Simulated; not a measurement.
## InPd: the effect of functional

InPd:

```
In Pd
1.0
     3.24993    0.00000    0.00000
     0.00000    3.24993    0.00000
     0.00000    0.00000    3.24993
In Pd
1 1
Direct
  0.00000 0.00000 0.00000
  0.50000 0.50000 0.50000
```

The cell comes from a database or a generator and needn't be the stable form of this composition.

The cell isn't the ideal one: volume scaled by 0.98.

Alike in all runs:

| Property | Result |
| --- | --- |
| Program | unnamed code |
| Task | single point |
| Potentials or basis | all-electron LAPW, scalar-relativistic |
| Cutoff | 254 eV (chosen from the basis error) |
| Basis error allowed | 0.001 eV/atom |
| k mesh | 8 × 8 × 8 |
| Occupations | fermi-dirac, width 0.05 eV |
| Spin | no spin polarisation |

Question: One run gave: pressure -0.4 GPa. Which functional did it use?
A. PBEsol
B. r2SCAN
C. LDA

Answer: A.

```csv
functional,pressure (GPa)
LDA,-4.6
PBEsol,-0.4
r2SCAN,2.3
```

Wall time of the runs with 2 atoms in the input: LDA single point, 19 s; PBEsol single point, 20 s; r2SCAN single point, 26 s. They ran on one thread of Arm Neoverse N1. Each time covers all that its run computed. The hosts were shared with other jobs. The program was a development build.
